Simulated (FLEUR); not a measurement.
# Sn (Immm) in FLEUR: a series of runs, part 2 of 2

FLEUR MaX-R8.1 (later development tree). The steps go on from the part before.

### 5 Equation of state, LDA, 28.67 Å³/atom

Contents of inp.xml:

```xml
<?xml version="1.0" encoding="UTF-8" standalone="no"?>
<fleurInput fleurInputVersion="0.39">
   <comment>
      Sn                                                                                                  
   </comment>
   <calculationSetup>
      <cutoffs Kmax="4.1" Gmax="12.7" GmaxXC="12.7" numbands="0"/>
      <scfLoop itmax="60" minDistance="0.00001" maxIterBroyd="15" imix="Anderson" alpha="0.05" precondParam="0.0" spinf="2.0" sdNocoIR="T"/>
      <coreElectrons ctail="T" frcor="F" kcrel="0" coretail_lmax="0"/>
      <xcFunctional name="vwn" relativisticCorrections="F"/>
      <magnetism jspins="1"/>
      <soc l_soc="F" theta="0.0" phi="0.0" spav="F"/>
      <expertModes spex="0" secvar="F"/>
      <geometryOptimization l_f="F" forcealpha="1.0" forcemix="BFGS" epsdisp="0.00001" epsforce="0.00001"/>
      <ldaU l_linMix="F" mixParam="0.05" spinf="1.0"/>
   </calculationSetup>
   <cell>
      <bzIntegration valenceElectrons="22.0" mode="hist" fermiSmearingEnergy="0.00183747">
         <kPointListSelection listName="default-1"/>
         <!-- k-points included here -->
         <xi:include xmlns:xi="http://www.w3.org/2001/XInclude" href="kpts.xml"> </xi:include>
      </bzIntegration>
      <!-- symmetry operations included here -->
      <xi:include xmlns:xi="http://www.w3.org/2001/XInclude" href="sym.xml"> </xi:include>
      <bulkLattice scale="1.0000000000">
         <bravaisMatrix>
            <row-1>   -3.2626858534407592     3.3552975513551559     4.4188259656494129</row-1>
            <row-2>    3.2626858534407592    -3.3552975513551559     4.4188259656494129</row-2>
            <row-3>    3.2626858534407592     3.3552975513551559    -4.4188259656494129</row-3>
         </bravaisMatrix>
      </bulkLattice>
   </cell>
   <atomSpecies>
      <species name="Tin (Sn)" element="Sn" atomicNumber="50">
         <mtSphere radius="2.66" gridPoints="879" logIncrement="0.015"/>
         <atomicCutoffs lmax="10" lnonsphr="10"/>
         <electronConfig flipSpins="F">
            <coreConfig>(1s1/2) (2s1/2) (2p1/2) (2p3/2) (3s1/2) (3p1/2) (3p3/2) (3d3/2) (3d5/2)</coreConfig>
            <valenceConfig>(4s1/2) (4p1/2) (4p3/2) (5s1/2) (4d3/2) (4d5/2) (5p1/2) (5p3/2)</valenceConfig>
            <stateOccupation state="(5p1/2)" spinUp="0.333333" spinDown="0.333333"/>
            <stateOccupation state="(5p3/2)" spinUp="0.666667" spinDown="0.666667"/>
         </electronConfig>
         <energyParameters s="5" p="5" d="4" f="4"/>
         <lo type="SCLO" l="0" n="4" eDeriv="0"/>
         <lo type="SCLO" l="1" n="4" eDeriv="0"/>
         <lo type="SCLO" l="1" n="4" eDeriv="1"/>
         <lo type="SCLO" l="2" n="4" eDeriv="2"/>
         <lo type="SCLO" l="3" n="4" eDeriv="2"/>
      </species>
   </atomSpecies>
   <atomGroups>
      <atomGroup species="Tin (Sn)">
         <relPos label="                   1">.0000000000 .0000000000 .0000000000</relPos>
         <force calculate="T" relaxXYZ="TTT"/>
      </atomGroup>
   </atomGroups>
   <output dos="F" band="F" slice="F">
      <checks vchk="F" cdinf="F"/>
      <bandDOS minEnergy="-.5*Htr" maxEnergy="0.5*Htr" sigma="0.015" storeEVData="T"/>
      <vacuumDOS vacdos="F" integ="F" star="F" nstars="0" locx1="0.0" locy1="0.0" locx2="0.0" locy2="0.0" nstm="0" tworkf="0.0"/>
      <unfoldingBand unfoldBand="F" supercellX="1" supercellY="1" supercellZ="1"/>
      <plotting iplot="0" polar="F">
         <plot TwoD="T" vec1="  1.0  0.0  0.0" vec2="  0.0  1.0  0.0" vec3="  0.0  0.0  1.0" zero="  0.0  0.0  0.0" file="plot"/>
      </plotting>
      <chargeDensitySlicing numkpt="0" minEigenval="0.0" maxEigenval="0.0" nnne="0" pallst="F"/>
      <specialOutput eonly="F"/>
      <moessbauerParams electricFieldGradient="T" isomerShift="T" coreHyperfine="T" valenceHyperfine="T"/>
      <magneticCircularDichroism mcd="F" energyLo="-10.0" energyUp="0.0"/>
   </output>
  <!-- We include the file relax.xml here to enable relaxations (see documentation) -->
  <xi:include xmlns:xi="http://www.w3.org/2001/XInclude" href="relax.xml"> <xi:fallback/> </xi:include>
</fleurInput>
```

On the command line:

```bash
$ inpgen -f crystal.txt -profile fastHighL
$ # inp.xml edited to the form shown
$ fleur_MPI
```

It took 62 s on 1 thread of Arm Neoverse V2, shared host; peak memory 0.09 GiB.

It converged, with:

```yaml
Free_energy: -167997.3706 eV
Band_gap_on_the_k_mesh: none (metal or under the smearing width)
Valence_electrons_inside_the_program's_atomic_spheres: Sn 20.17 (radii Sn 2.66 bohr)
```

### 6 Equation of state, LDA, 29.82 Å³/atom (volume scaled by 1.04)

inp.xml: that of step 5 with these lines changed.

```diff
@@ -24,3 +24,3 @@
       <xi:include xmlns:xi="http://www.w3.org/2001/XInclude" href="sym.xml"> </xi:include>
-      <bulkLattice scale="1.0000000000">
+      <bulkLattice scale="1.0131594038">
          <bravaisMatrix>
```

Potentials or basis: all-electron, FLAPW.

On the command line:

```bash
$ inpgen -f crystal.txt -profile fastHighL
$ # inp.xml edited to the form shown
$ fleur_MPI
```

Wall time 65 s (1 thread of Arm Neoverse V2, shared host); peak memory 0.09 GiB.

The run converged. Its results:

| Property | Result |
| --- | --- |
| Free energy | -167997.3314 eV |
| Band gap on the k mesh | none (metal or under the smearing width) |
| Valence electrons inside the program's atomic spheres | Sn 20.14 (radii Sn 2.66 bohr) |

### 7 Equation of state, LDA, 30.39 Å³/atom (volume scaled by 1.06)

inp.xml: that of step 6 with these lines changed.

```diff
@@ -24,3 +24,3 @@
       <xi:include xmlns:xi="http://www.w3.org/2001/XInclude" href="sym.xml"> </xi:include>
-      <bulkLattice scale="1.0131594038">
+      <bulkLattice scale="1.0196128224">
          <bravaisMatrix>
```

On the command line:

```bash
$ inpgen -f crystal.txt -profile fastHighL
$ # inp.xml edited to the form shown
$ fleur_MPI
```

It took 66 s on 1 thread of Arm Neoverse V2, shared host; peak memory 0.09 GiB.

It converged, with:

| Quantity | Value |
| --- | --- |
| Free energy | -167997.3087 eV |
| Band gap on the k mesh | none (metal or under the smearing width) |
| Valence electrons inside the program's atomic spheres | Sn 20.13 (radii Sn 2.66 bohr) |

### 8 Equation of state, LDA

Potentials or basis: all-electron, FLAPW.

No new run: the results of the series are fitted here.

Results:

```yaml
Equilibrium_volume: "25.90 Å³/atom (rough: see the caveat)"
Bulk_modulus_at_fixed_shape_and_positions: 60 GPa (rough)
```

Energy against volume, from the lowest point:
```tsv
volume (Å³/atom)	energy (meV/atom)
26.953	0.00
27.526	9.61
28.673	38.46
29.820	77.67
30.394	100.39
```

Caveat: the minimum lies near or beyond the end of the volumes run; the cell was scaled at fixed shape and fractional positions, which overstates the stiffness of a crystal with free parameters, most of all of layers and chains.
